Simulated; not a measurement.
# Bi (C2/m): notebook, part 2 of 2

## 3. Relaxation of cell and atoms, PBEsol, target pressure 10 GPa, at which the enthalpy is minimised

Input file input.yaml:

```yaml
crystal:
  lattice:
    - [3.488598, -3.132578, 0.0]
    - [3.488598, 3.132578, 0.0]
    - [-1.260235, 0.0, 3.11355]
  atoms:
    - { symbol: Bi, position: [0.753061, 0.753061, 0.857382] }
    - { symbol: Bi, position: [0.246939, 0.246939, 0.142618] }
hamiltonian:
  xc: pbesol
  pseudopotentials: { kind: paw }
kpoints:
  mp_grid: { grid: [6, 6, 9] }
scf:
  occupations: { method: fermi_dirac, width: 0.05 }
output:
  forces: true
  stress: true
  eigenvalues: true
  write_density: true
  write_potential: true
  elf: true
  volumetric_format: npy
relax:
  f_tol: 0.01
  max_steps: 40
  cell: { stress_tol: 0.05, p_target: 10.0 }
```

Potentials or basis: built-in PAW.

The run is started by

```
dft run input.yaml --threads 2 --pin off --max-ram 5632MiB --backend cpu --events-out ev --progress --plain --runs-dir out
```

Output:

```text
Warning: RAYON_NUM_THREADS=2 ignored (pool sized by the plan → 2); use --threads N
Engine: dft, aarch64-unknown-linux-gnu
Pseudopotentials: kind: paw
Pseudopotential: Bi, paw, valence charge 15, recommended cutoff 420 eV (normal), Bi.paw
Functional definition: PBEsol
  exchange = pbesol_x
  correlation = pbesol_c
Crystal: 2 atoms, lattice volume = 68.052 Å³
Basis set: ecut = 420 eV, 1329 PW (Γ), exchange–correlation on 64×64×48 points (8 copies of the dense FFT grid, shifted against one another)
Bands: 19, of which v1, the nominal top of the filled ones, is band 15 counted from 1 (14 counted from 0)
Symmetry: 4 space group operations
Space group: C2/m (ITA 12), of the structure as read, at distance tolerance 4.1e-5 Å
k-points: 97 of 324
Non-local potential: Bi, projectors of the file, l = 0: 2, l = 1: 2, l = 2: 2, l = 3: 2
PAW form: soft (Blöchl's): semilocal exchange-correlation on the pseudo side does not see the compensation charge
PAW frozen core: Bi, regenerated for the run's functional, and the local potential with it (the file was generated under x = pbe(κ = 0.804, μ = 0.2195149727645171), c = pbe(β = 0.06672455060314922))
PAW one-centre angular grid: Bi, 590 points (default); XC on 64 Gauss nodes
Initial density: superposition of atomic densities (neutral atoms: chi_scale 0, normalization atom), corrected by the library's trained network
Initial wavefunctions: pseudopotential atomic-orbital guess
Functional: x = pbesol(κ = 0.804, μ = 0.12345679012345678), c = pbesol(β = 0.046)
SCF iter   1: F=—  HF=-24483.938298 eV  |F-HF|=—  |Δ(HF+E_count)|=         —  Δρ=1.55e-3  dr2=1.85e-3  ethr=1.77e-3  ⟨swp⟩=6.4  Hψ=9093  notcnv=0
preconditioner: auto → Kerker (q_TF=auto, 2.380 Å⁻¹)  [metal: Δε(μ)=0.059 eV  Ē_g=20.255 eV  σ=0.050 eV  W_gap=0.28  n_scr=16 (ndim 8)  ℏωp=24.7 eV  f_vac=0.000  D(μ)=0.97/eV (n_scr^D=4)]
SCF iter   2: F=—  HF=-24483.936781 eV  |F-HF|=—  |Δ(HF+E_count)|=   1.52e-3  Δρ=1.06e-3  dr2=9.30e-4  ethr=6.16e-6  ⟨swp⟩=2.4  Hψ=3825  notcnv=0
SCF iter   3: F=—  HF=-24483.936603 eV  |F-HF|=—  |Δ(HF+E_count)|=   1.78e-4  Δρ=5.81e-4  dr2=1.44e-4  ethr=3.10e-6  ⟨swp⟩=2.0  Hψ=3290  notcnv=0
SCF iter   4: F=—  HF=-24483.936541 eV  |F-HF|=—  |Δ(HF+E_count)|=   6.18e-5  Δρ=2.60e-4  dr2=3.47e-5  ethr=4.81e-7  ⟨swp⟩=2.9  Hψ=3444  notcnv=0
SCF iter   5: F=—  HF=-24483.936529 eV  |F-HF|=—  |Δ(HF+E_count)|=   1.24e-5  Δρ=3.58e-5  dr2=9.96e-7  ethr=1.16e-7  ⟨swp⟩=2.0  Hψ=3012  notcnv=0
SCF iter   6: F=—  HF=-24483.936529 eV  |F-HF|=—  |Δ(HF+E_count)|=   1.76e-7  Δρ=1.76e-5  dr2=1.49e-7  ethr=3.32e-9  ⟨swp⟩=2.0  Hψ=3287  notcnv=0
SCF iter   7: F=-24483.936529 eV  HF=-24483.936529 eV  |F-HF|=2.72e-8  |Δ(HF+E_count)|=   4.68e-8  Δρ=7.40e-6  dr2=2.72e-8  ethr=3.33e-10  ⟨swp⟩=8.9  Hψ=12373  notcnv=0
SCF 1 converged in 7 iterations: F = -24483.936529 eV  dr2 = 2.72e-8
[... 93 lines left out ...]
Free energy (F): -24483.730022 eV
Harris-Foulkes:  -24483.730022 eV  (|F-HF|=0.00e0)
Internal energy: -24483.724173 eV  (E = F + TS)
E sigma→0 (E₀):  -24483.727097 eV
Entropy (-TS):   -0.005849 eV (-2.925 meV/atom)
Fermi energy:    13.390633 eV
--- Per-component energies (eV) ---
  E_band       = -119.176735
  E_kinetic    = 610.399981
  E_local      = -2698.113774  (includes V_loc(G=0)·N_el)
  E_nonlocal   = 1123.585518
  E_hartree    = 855.336964
  E_xc         = -303.358889
  E_vxc        = -291.999491  (∫ρ·V_xc dr)
  E_paw        = -21018.687601  (= ΣΔE_a)
  E_vpaw       = -573.721953  (= ΣTr[D̂ρ^β])
  E_aug_tail   = -0.000927  (compensation charges beyond the density's cutoff)
  E_ewald      = -3053.064950
  E_core_change = 0.179504  (= ΣΔE_core)
  E_smearing   = -0.005849  (= −TS)
  E_closure    = 0.000000  (closes the sum)
  Σ components = -24483.730022   (vs F -24483.730022, Δ=0.00e0)
--- Forces (eV/Å), atoms counted from 1 ---
  atom   1  Bi     0.00027568     0.00000000     0.00092377
  atom   2  Bi    -0.00027568    -0.00000000    -0.00092377
  max |Σ_I F_I| component: 0.00e0 eV/Å
--- Stress (GPa, compression-positive) ---
        9.995716       0.000000       0.008952
        0.000000       9.964122      -0.000000
        0.008952      -0.000000       9.978282
  P = ⅓ Tr σ = 9.9794 GPa (99.794 kbar)
--- Band table (eV; the first three rows and the last of 97) ---
  k-point 0: bands = ["-9.8826", "-9.7744", "-9.7692", "-9.7242", "-9.6187", "-9.5197", "-9.4674", "-9.4495", "-9.4190", "-9.2786", "-1.1608", "4.5784", "9.5194", "10.0318", "15.7647", "16.9123", "17.0668", "18.3099", "18.5876"]
  k-point 1: bands = ["-9.8675", "-9.7495", "-9.7204", "-9.7156", "-9.6269", "-9.5305", "-9.4823", "-9.4697", "-9.4234", "-9.2891", "-0.9583", "4.6119", "9.6908", "10.3352", "14.8820", "15.9820", "16.7933", "17.5821", "18.1725"]
  k-point 2: bands = ["-9.8299", "-9.6928", "-9.6716", "-9.6451", "-9.6138", "-9.5567", "-9.5211", "-9.5151", "-9.4371", "-9.3183", "-0.3562", "4.6781", "10.1843", "11.1421", "12.1791", "15.0093", "16.6123", "16.6638", "17.3686"]
  k-point 96: bands = ["-9.7048", "-9.6716", "-9.6392", "-9.6340", "-9.5990", "-9.5623", "-9.5377", "-9.5042", "-9.4165", "-9.3747", "2.8880", "3.7962", "9.0224", "10.2067", "10.3504", "11.6594", "13.6272", "14.5323", "21.3379"]
--- Relaxed structure (8 steps of the walk, 8 accepted, 1 SCFs on fresh bases) ---
  F+E_penalty+E_count = -24483.73002194 eV   max|allowed force component| = 9.238e-4 eV/Å   (the final SCF, on the basis selected at the relaxed cell)
  cell:  # Å, volume = 56.0277 Å³
    - [3.1920302678154693, -2.8770269391765426, 0.08990853475024216]
    - [3.1920302678154693, 2.8770269391765426, 0.08990853475024213]
    - [-1.0728589382292861, -2.0724469925950006e-17, 3.0202152849640402]
  atoms:
    - { symbol: Bi, position: [0.7480657967011539, 0.7480657967011539, 0.8211575369266729] }
    - { symbol: Bi, position: [0.25193420329884597, 0.25193420329884597, 0.17884246307332713] }
```

v_z.tsv:

```text
# z_ang	v_es[eV]	v_tot[eV]
# format = dft-planar-average/11
# xc	pbesol
# density_cutoff_ev	1680
# datasets	Bi=:simpson_from_first_knot:soft:shift=-1419528
# lattice	3.192030268	-2.877026939	0.089908535
# lattice	3.192030268	2.877026939	0.089908535
# lattice	-1.072858938	-0.000000000	3.020215285
# sites	2
# site	83	3.894711128	-0.000000000	2.614587544
# site	83	1.416490470	0.000000000	0.585444811
0.000000	1.346165e0	-1.056050e1
0.133546	1.365712e0	-1.048196e1
0.267092	1.418690e0	-1.027157e1
0.400639	1.555776e0	-9.926496e0
0.534185	1.915886e0	-9.334816e0
0.667731	2.601465e0	-8.391061e0
[... 16 lines left out ...]
2.938017	1.418690e0	-1.027157e1
3.071563	1.365712e0	-1.048196e1
```

It took 37 s on 2 threads of Arm Neoverse V2, shared host; peak memory 0.4 GiB.

Results:

```yaml
Free_energy: -24483.7300 eV
Relaxed_volume: 28.01 Å³/atom
Relaxed_cell: a = 4.298 Å, b = 4.298 Å, c = 3.205 Å, α = 103.23°, β = 103.23°, γ = 84.04°
Space_group_after_relaxing_to_0.05_Å: C2/m (No. 12)
Energy_change_on_relaxing_the_enthalpy_is_what_falls: +103.3 meV/atom
Ionic_steps: 9
Pressure_after_relaxing: 10.0 GPa
Band_gap_on_the_k_mesh: none (metal or under the smearing width)
```

The path:
```csv
step,energy change (eV),largest force (eV/Å),volume (Å³)
1,0.0000,0.0593,68.05
2,0.0740,0.2028,59.09
3,0.2399,0.1080,55.74
4,0.2376,0.1114,55.59
5,0.1931,0.0350,56.24
6,0.1973,0.0165,56.17
7,0.2041,0.0070,56.04
8,0.2046,0.0010,56.03
9,0.2065,0.0010,56.03
```

Final structure:
```yaml
crystal:
  lattice:
    - [3.19203, -2.87703, 0.08991]
    - [3.19203, 2.87703, 0.08991]
    - [-1.07286, 0.00000, 3.02022]
  atoms:
    - { symbol: Bi, position: [0.74807, 0.74807, 0.82116] }
    - { symbol: Bi, position: [0.25193, 0.25193, 0.17884] }
```

Levels at points of the mesh, in eV from the Fermi level:
| k point | band 11 | band 12 | band 13 | band 14 | band 15 | band 16 | band 17 | band 18 | band 19 |
| --- | --- | --- | --- | --- | --- | --- | --- | --- | --- |
| (0.00, 0.00, 0.00) | -14.55 | -8.81 | -3.87 | -3.36 | 2.37 | 3.52 | 3.68 | 4.92 | 5.20 |
| (0.00, -0.50, 0.00) | -12.51 | -12.47 | -1.22 | -1.15 | -0.66 | -0.66 | 3.43 | 5.16 | 7.82 |
| (-0.50, -0.50, 0.00) | -11.97 | -11.36 | -6.24 | -6.19 | 2.94 | 4.93 | 6.62 | 7.29 | 8.54 |

Caveat: the volume moved by over 15 %; the plane-wave basis is chosen anew once the cell has moved, so the energies of steps on either side of that aren't comparable; spin-orbit coupling is left out, which moves the levels of the heavy elements; the PAW data sets come from PBE, with cores solved anew for the run's functional, which leaves a small shift of forces and pressure.

## 4. Relaxation of cell and atoms, PBEsol, target pressure 20 GPa, at which the enthalpy is minimised

Changes to input.yaml since step 3:

```diff
@@ -19,6 +19,2 @@
   eigenvalues: true
-  write_density: true
-  write_potential: true
-  elf: true
-  volumetric_format: npy
 relax:
@@ -26,2 +22,2 @@
   max_steps: 40
-  cell: { stress_tol: 0.05, p_target: 10.0 }
+  cell: { stress_tol: 0.05, p_target: 20.0 }
```

The run is started by

```
dft run input.yaml --threads 2 --pin off --max-ram 5632MiB --backend cpu --events-out ev --progress --plain --runs-dir out
```

Run time: 54 s. Hardware: 2 threads of Arm Neoverse V2, shared host; peak memory 0.4 GiB.

Results (log left out):

- Free energy: -24483.2430 eV
- Relaxed volume: 25.33 Å³/atom
- Relaxed cell: a = 4.082 Å, b = 4.082 Å, c = 3.184 Å, α = 101.90°, β = 101.90°, γ = 83.42°
- Space group after relaxing (to 0.05 Å): C2/m (No. 12)
- Energy change on relaxing (the enthalpy is what falls): +346.8 meV/atom
- Ionic steps: 13
- Pressure after relaxing: 20.0 GPa
- Band gap on the k mesh: none (metal or under the smearing width)

Step by step:
```tsv
step	energy change (eV)	largest force (eV/Å)	volume (Å³)
1	0.0000	0.0593	68.05
2	0.0875	0.1988	58.75
3	0.7365	0.2026	50.93
4	0.6478	0.1052	51.30
5	0.6593	0.1937	51.15
6	0.6288	0.0708	51.32
7	0.6622	0.0741	50.95
8	0.6820	0.0310	50.75
9	0.6926	0.0014	50.66
10	0.6925	0.0074	50.66
11	0.6891	0.0028	50.68
12	0.6912	0.0003	50.67
13	0.6935	0.0003	50.67
```

Final structure:
```
Bi
1.0
     3.04533   -2.71609    0.11676
     3.04533    2.71609    0.11676
    -0.99590    0.00000    3.02460
Bi
2
Direct
  0.74999 0.74999 0.75008
  0.25001 0.25001 0.24992
```

Levels at points of the mesh, in eV from the Fermi level:
| k point | band 13 | band 14 | band 15 | band 16 | band 17 | band 18 |
| --- | --- | --- | --- | --- | --- | --- |
| (0.00, 0.00, 0.00) | -4.12 | -3.49 | 2.36 | 2.49 | 3.95 | 5.95 |
| (0.00, -0.50, 0.00) | -1.12 | -1.12 | -0.22 | -0.22 | 3.92 | 3.93 |
| (-0.50, -0.50, 0.00) | -6.94 | -6.77 | 2.09 | 6.50 | 6.79 | 7.77 |

Caveat: the volume moved by over 15 %; the plane-wave basis is chosen anew once the cell has moved, so the energies of steps on either side of that aren't comparable; spin-orbit coupling is left out, which moves the levels of the heavy elements; the PAW data sets come from PBE, with cores solved anew for the run's functional, which leaves a small shift of forces and pressure.

## 5. Relaxation of cell and atoms, PBEsol, target pressure 30 GPa, at which the enthalpy is minimised

Changes to input.yaml since step 4:

```diff
@@ -19,2 +19,6 @@
   eigenvalues: true
+  write_density: true
+  write_potential: true
+  elf: true
+  volumetric_format: npy
 relax:
@@ -22,2 +26,2 @@
   max_steps: 40
-  cell: { stress_tol: 0.05, p_target: 20.0 }
+  cell: { stress_tol: 0.05, p_target: 30.0 }
```

The run is started by

```
dft run input.yaml --threads 2 --pin off --max-ram 5632MiB --backend cpu --events-out ev --progress --plain --runs-dir out
```

It took 74 s on 2 threads of Arm Neoverse V2, shared host; peak memory 0.41 GiB.

The run converged. Its results:

```
Free energy                                            : -24482.8255 eV
Relaxed volume                                         : 23.03 Å³/atom
Relaxed cell                                           : a = 3.676 Å, b = 3.676 Å, c = 3.410 Å, α = 90.24°, β = 90.24°, γ = 90.00°
Space group after relaxing (to 0.05 Å)                 : I4/mmm (No. 139)
Energy change on relaxing (the enthalpy is what falls) : +555.5 meV/atom
Ionic steps                                            : 18
Pressure after relaxing                                : 30.0 GPa
Band gap on the k mesh                                 : none (metal or under the smearing width)
```

The path:
```tsv
step	energy change (eV)	largest force (eV/Å)	volume (Å³)
1	0.0000	0.0593	68.05
2	0.0914	0.1946	58.66
3	0.8130	0.2934	50.47
4	1.0679	0.1532	48.56
5	1.2818	0.3688	47.17
6	1.3248	0.3704	46.20
7	1.3544	0.4511	45.32
8	1.2324	0.2448	45.54
9	1.2194	0.1371	45.57
10	1.1261	0.0354	46.02
11	1.0909	0.1378	46.20
12	1.1274	0.0006	46.00
13	1.1192	0.0003	46.03
14	1.1174	0.0003	46.03
15	1.1134	0.0000	46.06
16	1.1102	0.0001	46.07
17	1.1110	0.0000	46.07
18	1.1110	0.0000	46.07
```

Final structure:
```cif
data_structure
_symmetry_space_group_name_H-M 'P 1'
_symmetry_Int_Tables_number 1
_cell_length_a 3.6756
_cell_length_b 3.6756
_cell_length_c 3.4099
_cell_angle_alpha 90.244
_cell_angle_beta 90.244
_cell_angle_gamma 90.003
_cell_volume 46.07
loop_
_atom_site_label
_atom_site_type_symbol
_atom_site_fract_x
_atom_site_fract_y
_atom_site_fract_z
_atom_site_occupancy
Bi1 Bi 0.75000 0.75000 0.75000 1
Bi2 Bi 0.25000 0.25000 0.25000 1
```

Levels at points of the mesh, in eV from the Fermi level:
```
             k point  band 12  band 13  band 14  band 15  band 16  band 17  band 18  band 19
  (0.00, 0.00, 0.00)    -7.33    -3.16    -3.16    -1.49     2.83     3.87     7.22     7.22
 (0.00, -0.50, 0.00)   -13.13    -0.07    -0.07     0.45     0.45     2.05     2.05     5.52
(-0.50, -0.50, 0.00)   -11.36    -7.30    -7.30     2.98     2.98     5.10     5.11     8.25
```

Caveat: the volume moved by over 15 %; the plane-wave basis is chosen anew once the cell has moved, so the energies of steps on either side of that aren't comparable; spin-orbit coupling is left out, which moves the levels of the heavy elements; the PAW data sets come from PBE, with cores solved anew for the run's functional, which leaves a small shift of forces and pressure.

## 6. Overview

```tsv
cell	target pressure (GPa)	gap on the mesh (eV)	pressure (GPa)
relaxed to 5 GPa	5	none	5.0
relaxed to 10 GPa	10	none	10.0
relaxed to 20 GPa	20	none	20.0
relaxed to 30 GPa	30	none	30.0
```

Alike in all rows: task relaxation of cell and atoms; level PBEsol; potentials or basis built-in PAW; no spin polarisation; k mesh 6 × 6 × 9; cutoff (eV) 420; smearing fermi-dirac 0.05 eV.

Caveats: the plane-wave basis is chosen anew once the cell has moved, so the energies of steps on either side of that aren't comparable; spin-orbit coupling is left out, which moves the levels of the heavy elements; the PAW data sets come from PBE, with cores solved anew for the run's functional, which leaves a small shift of forces and pressure; the volume moved by over 15 % (some runs).

Total energies depend on the potentials used, so only differences within one code and one set of settings carry meaning.
